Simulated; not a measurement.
Crystal: Zr2CN.

```
Zr N C
1.0
     1.64498    0.94973    5.37262
    -1.64498    0.94973    5.37262
     0.00000   -1.89946    5.37262
Zr N C
2 1 1
Direct
  0.25093 0.25093 0.25093
  0.74907 0.74907 0.74907
  0.50000 0.50000 0.50000
  0.00000 0.00000 0.00000
```

The cell comes from a database or a generator and needn't be the stable form of this composition.

A run of the program on this cell left the log below. Logs are shortened: lines on timing, memory, paths and dates and some standing lists are left out, and cuts for length are marked.

```text
Warning: RAYON_NUM_THREADS=2 ignored (pool sized by the plan → 2); use --threads N
basis.fft_grid_basis auto: the FFT boxes are laid along the combinations [[1, -1, 0], [0, 1, 0], [0, -1, 1]] of the cell's own vectors, 3.290, 5.699 and 3.290 Å long. The dense box has 24×40×24 points. Along the cell's own vectors, as sized, it would have 40×40×40, 2.78 times as many. Of the 12 symmetry operations that the crystal satisfies within crystal.symmetry.tolerance (time reversal apart; of a slab, those that keep its plane) the dense box along the cell's own vectors carries 12, and the one as laid loses 8 of those. basis.fft_grid_basis: typed keeps the cell's own vectors: state it where this run's energies or levels are differenced outside the engine with another run's, or held beside a run that keeps those vectors. Those combinations have planes normal to reciprocal vector 3, as the cell's own vectors have. Each planar average written beside output.write_density, output.write_potential has a row for each plane of the box: 24. The volumetric files lie along those combinations, not along the cell's own vectors: a cube or XSF file states them, and fields.json those of NumPy files.
scf.n_extra_bands = 10 over 33 filled bands (N_el = 33.0): the run solves 43 bands
Engine: dft, x86_64-unknown-linux-gnu
Pseudopotentials: kind: paw_fr
Pseudopotential: Zr, paw_fr, valence charge 12, recommended cutoff 420 eV (normal), Zr.paw#standard-fr
Pseudopotential: N, paw_fr, valence charge 5, recommended cutoff 420 eV (normal), N.paw#standard-fr
Pseudopotential: C, paw_fr, valence charge 4, recommended cutoff 420 eV (normal), C.paw#standard-fr
Functional definition: PBEsol
  exchange = pbesol_x
  correlation = pbesol_c
non-collinear run that drives no moment, with spin-orbit: no starting moment large enough to seed its density (crystal.atoms[].spin), no starting occupations that ask for one, no magnetisation constraint and no magnetic field, so the semilocal B_xc is pinned to zero
Crystal: 4 atoms, lattice volume = 50.362 Å³
Basis set: ecut = 420 eV, 1007 PW (Γ), FFT grids on a1−a2, a2, −a2+a3, exchange–correlation on 48×80×48 points (8 copies of the dense FFT grid, shifted against one another)
[... 54 lines left out ...]
  E_vpaw       = -186.385841  (= ΣTr[D̂ρ^β])
  E_aug_tail   = 0.000138  (compensation charges beyond the density's cutoff)
  E_ewald      = -2697.269112
  E_core_change = 0.382151  (= ΣΔE_core)
  E_smearing   = -0.011065  (= −TS)
  E_closure    = 0.000000  (closes the sum)
  Σ components = -8889.959883   (vs F -8889.959883, Δ=0.00e0)
--- Forces (eV/Å), atoms counted from 1 ---
  atom   1  Zr     0.00000000    -0.00000000    -0.08742569
  atom   2  Zr     0.00000000     0.00000000     0.08742569
  atom   3  N      0.00000000     0.00000000     0.00000000
  atom   4  C      0.00000000     0.00000000     0.00000000
  max |Σ_I F_I| component: 1.43e-28 eV/Å
--- Stress (GPa, compression-positive) ---
       -6.052143       0.000000       0.000000
        0.000000      -6.052143      -0.000000
        0.000000       0.000000      -5.641767
  P = ⅓ Tr σ = -5.9154 GPa (-59.154 kbar)
--- Band table (eV; the first three rows and the last of 85) ---
  k-point 0: bands = ["-32.7651", "-32.7651", "-32.6467", "-32.6467", "-12.1467", "-12.1467", "-11.7030", "-11.7030", "-10.5260", "-10.5260", "-9.9902", "-9.9902", "-9.9017", "-9.9017", "-9.9001", "-9.9001", "1.2400", "1.2400", "6.0393", "6.0393", "9.5018", "9.5018", "11.5842", "11.5842", "11.5948", "11.5948", "15.0963", "15.0963", "15.2877", "15.2877", "15.3176", "15.3176", "16.2775", "16.2775", "16.2787", "16.2787", "16.3519", "16.3519", "18.1568", "18.1568", "18.1569", "18.1569", "19.7800"]
  k-point 1: bands = ["-32.7525", "-32.7525", "-32.6412", "-32.6412", "-12.1398", "-12.1398", "-11.7422", "-11.7422", "-10.5336", "-10.5336", "-10.0416", "-10.0416", "-9.9776", "-9.9776", "-9.9196", "-9.9196", "1.3612", "1.3612", "5.9508", "5.9508", "9.7998", "9.7998", "11.6942", "11.6942", "11.7530", "11.7530", "14.0007", "14.0007", "14.5352", "14.5352", "14.7495", "14.7495", "16.1816", "16.1816", "16.9731", "16.9731", "17.0230", "17.0230", "18.5376", "18.5376", "19.0112", "19.0112", "19.2130"]
  k-point 2: bands = ["-32.7192", "-32.7192", "-32.6285", "-32.6285", "-12.1308", "-12.1308", "-11.8481", "-11.8481", "-10.5482", "-10.5482", "-10.1605", "-10.1605", "-10.1513", "-10.1513", "-9.9712", "-9.9712", "1.6034", "1.6034", "5.9036", "5.9036", "10.4498", "10.4498", "11.6733", "11.6733", "11.9269", "11.9269", "12.7839", "12.7839", "13.6386", "13.6386", "14.1189", "14.1189", "15.9819", "15.9819", "18.0475", "18.0475", "18.0915", "18.0915", "18.4380", "18.4380", "19.3632", "19.3632", "19.5914"]
  k-point 84: bands = ["-32.7019", "-32.7019", "-32.6925", "-32.6925", "-11.9393", "-11.9393", "-11.9132", "-11.9132", "-10.3034", "-10.3034", "-10.2629", "-10.2629", "-9.9897", "-9.9897", "-9.9823", "-9.9823", "1.5790", "1.5790", "5.5563", "5.5563", "11.3882", "11.3882", "11.4813", "11.4813", "12.1202", "12.1202", "12.7477", "12.7477", "13.5038", "13.5038", "13.7408", "13.7408", "16.3171", "16.3171", "17.4783", "17.4783", "17.6482", "17.6482", "18.5214", "18.5214", "18.5699", "18.5699", "19.0327"]
```

Q: What input gives this log?

A: Band structure with PBEsol, spin-orbit coupling, no magnetisation. The files as run (others can give the same):

input.yaml
```yaml
crystal:
  lattice:
    - [1.644982798, 0.9497312612, 5.3726182906]
    - [-1.644982798, 0.9497312612, 5.3726182906]
    - [0.0, -1.8994625224, 5.3726182906]
  atoms:
    - { symbol: Zr, position: [0.25093274, 0.25093274, 0.25093274] }
    - { symbol: Zr, position: [0.74906726, 0.74906726, 0.74906726] }
    - { symbol: "N", position: [0.5, 0.5, 0.5] }
    - { symbol: C, position: [0.0, 0.0, 0.0] }
hamiltonian:
  xc: pbesol
  pseudopotentials: { kind: paw_fr }
magnetization:
  noncollinear: true
  spin_orbit: true
kpoints:
  mp_grid: { grid: [9, 9, 9] }
  band_path:
    path:
      - [[0.0, 0.0, 0.0], [0.5, 0.0, 0.0], [0.5, 0.1874990153, -0.1874990153]]
      - [[0.8125009847, 0.5, 0.1874990153], [0.5, 0.5, 0.5], [0.0, 0.0, 0.0], [0.3437495077, 0.0, -0.3437495077]]
      - [[0.6562504923, 0.3437495077, 0.0], [0.5, 0.5, 0.0], [0.6562504923, 0.6562504923, 0.1874990153], [0.5, 0.5, 0.5]]
      - [[0.5, 0.0, 0.0], [0.8125009847, 0.3437495077, 0.3437495077]]
    npoints: 14
scf:
  occupations: { method: fermi_dirac, width: 0.05 }
  n_extra_bands: 10
output:
  forces: true
  stress: true
  eigenvalues: true
  fatbands: false
  write_density: true
  write_potential: true
  elf: true
  volumetric_format: npy
```

Potentials or basis: built-in PAW.
Command:
```console
$ dft run input.yaml --threads 2 --pin off --max-ram 5632MiB --backend cpu --events-out ev --progress --plain --runs-dir out
```

Caveat: the PAW data sets come from PBE, with cores solved anew for the run's functional, which leaves a small shift of forces and pressure.

Cost: a run of the PBEsol band structure with spin-orbit coupling behind this (4 atoms in its input) took 41 s of wall time on 2 threads of Intel Xeon Platinum 8259CL (Skylake/Cascade Lake), with a peak memory of 0.76 GiB. The host was shared, and the program was a development build.
